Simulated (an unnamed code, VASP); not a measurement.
# Two plane-wave programs on TlCl

```
Tl Cl
1.0
     0.00000    3.21955    3.21955
     3.21955    0.00000    3.21955
     3.21955    3.21955    0.00000
Tl Cl
1 1
Direct
  0.00000 0.00000 0.00000
  0.50000 0.50000 0.50000
```

The cell comes from a database or a generator and needn't be the stable form of this composition.

Alike in both runs: task single point; functional HSE(alpha, omega); k mesh 4 × 4 × 4; occupations fermi-dirac, width 0.05 eV; no spin polarisation.

|  | VASP | unnamed code |
| --- | --- | --- |
| version | VASP 6.6.1 | unnamed code |
| potentials or method | VASP PAW PBE potentials, release 64 (Tl_d, Cl) | unnamed-code PAW |
| plane-wave cutoff (eV) | 520 | 420 |
| valence electrons in the cell | 20 | 20 |

|  | VASP | unnamed code | unnamed code less VASP |
| --- | --- | --- | --- |
| gap on the k mesh at the Fermi level (eV) | 3.67 | 3.67 | -0.003 |
| least direct gap on the mesh (eV) | 3.67 | 3.67 | -0.003 |
| pressure (GPa) | 0.7 | 0.7 | +0.03 |

Caveats: the k mesh is coarse (spacing up to 0.42 Å⁻¹), so the values aren't converged, least of all with exact exchange; spin-orbit coupling is left out, which as a rule narrows the gap of such compounds by several tenths of an eV; the PAW data sets were made with another functional, which shifts forces and pressure a little (VASP); the PAW data sets come from PBE, with cores solved anew for the run's functional, which leaves a small shift of forces and pressure (unnamed code); the thresholds are loose for stress (unnamed code). A k mesh can miss the band edges.

Cost of the runs:

- unnamed code: 12 s of wall time on 1 NVIDIA H100 GPU, with 2 threads of an AMD EPYC 7R13 (Zen 3).

Each time is that of a single run on a shared host, so it is rough. A time includes anything else that the run computed. The unnamed code was a development build.
